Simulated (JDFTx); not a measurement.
# SnS (Fm-3m) in JDFTx: equation of state, part 2 of 2

JDFTx 1.7.0 (patched build). Earlier steps stand in the parts before.

### Step 8. Equation of state, PBEsol, 25.85 Å³/atom (volume scaled by 1.06)

File SnS.in:

```
lattice \
    0.0000000000     5.5876880638     5.5876880638 \
    5.5876880638     0.0000000000     5.5876880638 \
    5.5876880638     5.5876880638     0.0000000000
coords-type Lattice
ion Sn     0.5000000000     0.5000000000     0.5000000000 1
ion S      0.0000000000     0.0000000000     0.0000000000 1

ion-species pseudo/Sn.upf
ion-species pseudo/S.upf
elec-cutoff 36 288
elec-ex-corr gga-PBEsol
kpoint-folding 8 8 8
elec-smearing Fermi 0.0018374661
elec-n-bands 16
electronic-SCF nIterations 100 energyDiffThreshold 1e-09
electronic-minimize nIterations 30 energyDiffThreshold 1e-7
forces-output-coords Cartesian

dump-name run.$VAR
dump End Ecomponents EigStats BandEigs Kpoints Forces Stress
```

Potentials or basis: PseudoDojo-SR-PBEsol-0.4.1-standard with smoothed tails.

The run is started by

```sh
jdftx -c 1 -i SnS.in -o SnS.out
```

Standard output:

```text
*************** JDFTx 1.7.0 (patched build) ***************

[... 9 lines left out ...]
---------- Initializing the Grid ----------
R =
[            0      5.58769      5.58769  ]
[      5.58769            0      5.58769  ]
[      5.58769      5.58769            0  ]
unit cell volume = 348.92
G =
[  -0.562235   0.562235   0.562235  ]
[   0.562235  -0.562235   0.562235  ]
[   0.562235   0.562235  -0.562235  ]
Minimum fftbox size, Smin = [  64  64  64  ]
Chosen fftbox size, S = [  64  64  64  ]

---------- Initializing tighter grid for wavefunction operations ----------
R =
[            0      5.58769      5.58769  ]
[      5.58769            0      5.58769  ]
[      5.58769      5.58769            0  ]
unit cell volume = 348.92
G =
[  -0.562235   0.562235   0.562235  ]
[   0.562235  -0.562235   0.562235  ]
[   0.562235   0.562235  -0.562235  ]
Minimum fftbox size, Smin = [  44  44  44  ]
Chosen fftbox size, S = [  48  48  48  ]

---------- Exchange Correlation functional ----------
Initalized PBEsol GGA exchange.
Initalized PBEsol GGA correlation.

---------- Setting up pseudopotentials ----------
Width of ionic core gaussian charges (only for fluid interactions / plotting) set to 0

Reading pseudopotential file 'pseudo/Sn.upf':
  'Sn' pseudopotential, 'PBESOL' functional
  Generated using ONCVPSP code by D. R. Hamann
  14 valence electrons, 3 orbitals, 6 projectors, 1001 radial grid points, with lMax = 2
    4D    l: 2   occupation: 10.0   eigenvalue: -0.947846
    5S    l: 0   occupation:  2.0   eigenvalue: -0.389375
    5P    l: 1   occupation:  2.0   eigenvalue: -0.136297
  Core radius for overlap checks: 2.33 bohrs.

Reading pseudopotential file 'pseudo/S.upf':
  'S' pseudopotential, 'PBESOL' functional
  Generated using ONCVPSP code by D. R. Hamann
  6 valence electrons, 2 orbitals, 6 projectors, 1001 radial grid points, with lMax = 2
    3S    l: 0   occupation:  2.0   eigenvalue: -0.631879
    3P    l: 1   occupation:  4.0   eigenvalue: -0.256451
  Core radius for overlap checks: 1.58 bohrs.

Initialized 2 species with 2 total atoms.

Folded 1 k-points by 8x8x8 to 512 k-points.

---------- Setting up k-points, bands, fillings ----------
Reduced to 29 k-points under symmetry.
Computing the number of bands and number of electrons
Calculating initial fillings.
[... 25 lines left out ...]
LCAOMinimize: Iter:   4  F: -77.9647330206829707  |grad|_K:  9.255e-07  alpha:  3.790e-01  linmin:  2.492e-03  cgtest: -2.585e-02
LCAOMinimize: Converged (|Delta F|<1.000000e-06 for 2 iters).

-------- Electronic minimization -----------
Will mix electronic density at each iteration.
	FillingsUpdate:  mu: +0.314809882  nElectrons: 20.000000
	FillingsUpdate:  mu: +0.300092356  nElectrons: 20.000000
SCF: Cycle:  0   F: -77.996950456103917   dF: -3.222e-02   |Residual|: 3.929e-02   |deigs|: 1.201e-01
	FillingsUpdate:  mu: +0.297296823  nElectrons: 20.000000
SCF: Cycle:  1   F: -78.000118397296362   dF: -3.168e-03   |Residual|: 1.073e-02   |deigs|: 9.694e-03
	FillingsUpdate:  mu: +0.296905295  nElectrons: 20.000000
SCF: Cycle:  2   F: -78.000207549921384   dF: -8.915e-05   |Residual|: 4.849e-03   |deigs|: 1.984e-03
	FillingsUpdate:  mu: +0.296955140  nElectrons: 20.000000
SCF: Cycle:  3   F: -78.000222012249651   dF: -1.446e-05   |Residual|: 4.673e-04   |deigs|: 8.351e-04
	FillingsUpdate:  mu: +0.296978414  nElectrons: 20.000000
SCF: Cycle:  4   F: -78.000223820984957   dF: -1.809e-06   |Residual|: 2.245e-04   |deigs|: 2.805e-04
	FillingsUpdate:  mu: +0.297016479  nElectrons: 20.000000
SCF: Cycle:  5   F: -78.000224538877703   dF: -7.179e-07   |Residual|: 4.112e-05   |deigs|: 1.837e-04
	FillingsUpdate:  mu: +0.297016665  nElectrons: 20.000000
SCF: Cycle:  6   F: -78.000224683147962   dF: -1.443e-07   |Residual|: 2.497e-05   |deigs|: 1.218e-04
	FillingsUpdate:  mu: +0.297020248  nElectrons: 20.000000
SCF: Cycle:  7   F: -78.000224763104171   dF: -7.996e-08   |Residual|: 8.575e-06   |deigs|: 1.580e-04
	FillingsUpdate:  mu: +0.297021432  nElectrons: 20.000000
SCF: Cycle:  8   F: -78.000224783867594   dF: -2.076e-08   |Residual|: 4.297e-06   |deigs|: 1.138e-04
	FillingsUpdate:  mu: +0.297021678  nElectrons: 20.000000
SCF: Cycle:  9   F: -78.000224793851856   dF: -9.984e-09   |Residual|: 2.206e-06   |deigs|: 1.409e-04
	FillingsUpdate:  mu: +0.297022033  nElectrons: 20.000000
SCF: Cycle: 10   F: -78.000224796035809   dF: -2.184e-09   |Residual|: 5.105e-07   |deigs|: 8.456e-05
	FillingsUpdate:  mu: +0.297021983  nElectrons: 20.000000
SCF: Cycle: 11   F: -78.000224797530237   dF: -1.494e-09   |Residual|: 1.134e-06   |deigs|: 1.574e-04
	FillingsUpdate:  mu: +0.297022040  nElectrons: 20.000000
SCF: Cycle: 12   F: -78.000224797833923   dF: -3.037e-10   |Residual|: 6.223e-07   |deigs|: 7.831e-05
	FillingsUpdate:  mu: +0.297022006  nElectrons: 20.000000
SCF: Cycle: 13   F: -78.000224798031581   dF: -1.977e-10   |Residual|: 7.826e-07   |deigs|: 1.231e-04
SCF: Converged (|Delta E|<1.000000e-09 for 2 iters).

Setting wave functions to eigenvectors of Hamiltonian

# Stress tensor in Cartesian coordinates [Eh/a0^3]:
[  0.000154419            0            0  ]
[            0  0.000154419            0  ]
[            0            0  0.000154419  ]

# Ionic positions in lattice coordinates:
ion Sn   0.500000000000000   0.500000000000000   0.500000000000000 1
ion S   0.000000000000000   0.000000000000000   0.000000000000000 1

# Forces in Cartesian coordinates:
force Sn  -0.000000000000000  -0.000000000000000   0.000000000000000 1
force S  -0.000000000000000   0.000000000000000  -0.000000000000000 1

# Energy components:
   Eewald =      -55.7817075511943798
       EH =       20.3148139973885868
     Eloc =      -59.2942011398257591
      Enl =      -20.7044197648943253
      Exc =      -24.9055808961108234
 Exc_core =       11.6773356681606852
       KE =       50.6935391882219974
-------------------------------------
     Etot =      -78.0002204982540377
       TS =        0.0000042997775439
-------------------------------------
        F =      -78.0002247980315815

IonicMinimize: Iter:   0  F: -78.000224798031581  |grad|_K:       -nan
IonicMinimize: None of the convergence criteria satisfied after 0 iterations.

#--- Lowdin population analysis ---
# oxidation-state Sn +0.423
# oxidation-state S -0.367

Dumping 'run.eigStats' ...
	eMin: -0.502742 at state 20 ( [ +0.000000 +0.500000 +0.500000 ] spin 0 )
	HOMO: +0.289064 at state 4 ( [ +0.000000 +0.000000 +0.500000 ] spin 0 )
	mu  : +0.297022
	LUMO: +0.305294 at state 4 ( [ +0.000000 +0.000000 +0.500000 ] spin 0 )
	eMax: +0.724047 at state 20 ( [ +0.000000 +0.500000 +0.500000 ] spin 0 )
	HOMO-LUMO gap: +0.016230
	Optical gap  : +0.016230 at state 4 ( [ +0.000000 +0.000000 +0.500000 ] spin 0 )
Done!
```

What came out:

- Free energy: -2122.4942 eV
- Pressure: -4.5 GPa
- Band gap on the k mesh: 0.44 eV, direct
- Loewdin charges: Sn +0.42; S -0.37 e

Caveat: spin-orbit coupling is left out, which moves the levels of the heavy elements.

### Step 9. Equation of state, PBEsol

Potentials or basis: PseudoDojo-SR-PBEsol-0.4.1-standard with smoothed tails.

This step only gathers the single runs of the series.

What came out:

- Equilibrium volume: 23.66 Å³/atom
- Bulk modulus: 62 GPa
- Pressure derivative of the bulk modulus: 4.1

Energy against volume, from the lowest point:
```
volume (Å³/atom)  energy (meV/atom)
          22.926               4.23
          23.413               0.08
          23.901               0.00
          24.389               3.60
          24.877              10.50
          25.365              20.37
          25.852              32.92
```
